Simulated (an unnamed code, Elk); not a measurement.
## YAs by two all-electron programs

```xyz
2
Lattice="0.0000 2.8930 2.8930 2.8930 0.0000 2.8930 2.8930 2.8930 0.0000" Properties=species:S:1:pos:R:3 pbc="T T T"
Y     0.0000    0.0000    0.0000
As    2.8930    2.8930    2.8930
```

Atoms are numbered in the order listed.

The cell is COD entry 9008767, as deposited and not checked against the literature; nothing was relaxed.

All numbers are computed: DFT, PBE, all-electron LAPW, scalar-relativistic (unnamed code); DFT, PBE, all-electron APW+lo, Dirac cores, scalar-relativistic bands (Elk 11.2.3 with local patches).

For LAPW: a Γ-centred 12×12×12 k mesh, Fermi–Dirac smearing of 0.05 eV, basis error target 0.25 meV/atom, no spin polarisation. Elk uses a Γ-centred 10×10×10 k mesh, Fermi–Dirac smearing of 0.0544 eV, R·Kmax = 8 on the mean sphere radius, lmax = 10.

Levels are in eV from the Fermi level of each run, named by the unnamed code's filling and matched by band index.

(1) Give the gap or its absence and band levels at some symmetry points as each program finds them.

(2) How closely do the listed levels (all under 8 eV) agree, and where least?

## Answers

(1) Gap: none: bands cross the Fermi level, a metal.
| quantity | unnamed code | Elk | difference |
| --- | --- | --- | --- |
| third level below zero at K (0.375, 0.375, 0.750) | -2.740 | -2.720 | +0.020 |
| highest filled level at K (0.375, 0.375, 0.750) | -1.476 | -1.453 | +0.023 |
| lowest empty level at K (0.375, 0.375, 0.750) | 1.320 | 1.339 | +0.019 |
| third empty level at K (0.375, 0.375, 0.750) | 4.367 | 4.393 | +0.026 |
| third level below zero at L (0.500, 0.500, 0.500) | -4.374 | -4.355 | +0.019 |
| highest filled level at L (0.500, 0.500, 0.500) | -2.052 | -2.030 | +0.022 |
| lowest empty level at L (0.500, 0.500, 0.500) | 3.717 | 3.741 | +0.024 |
| third level below zero at Γ (0.000, 0.000, 0.000) | -22.335 | -22.311 | +0.024 |
| highest filled level at Γ (0.000, 0.000, 0.000) | -11.022 | -10.999 | +0.023 |
| lowest empty level at Γ (0.000, 0.000, 0.000) | 0.466 | 0.491 | +0.025 |

(2) On average within 23 meV; the largest difference is 26 meV, for the third empty level at K (0.375, 0.375, 0.750). Mesh, smearing or basis can differ between the runs, so the differences give a measure of numerical error and don't rank the programs.

Wall-clock with 2 atoms in the input: unnamed code, 32 s, on one thread (processor not recorded). The unnamed code was a development build.
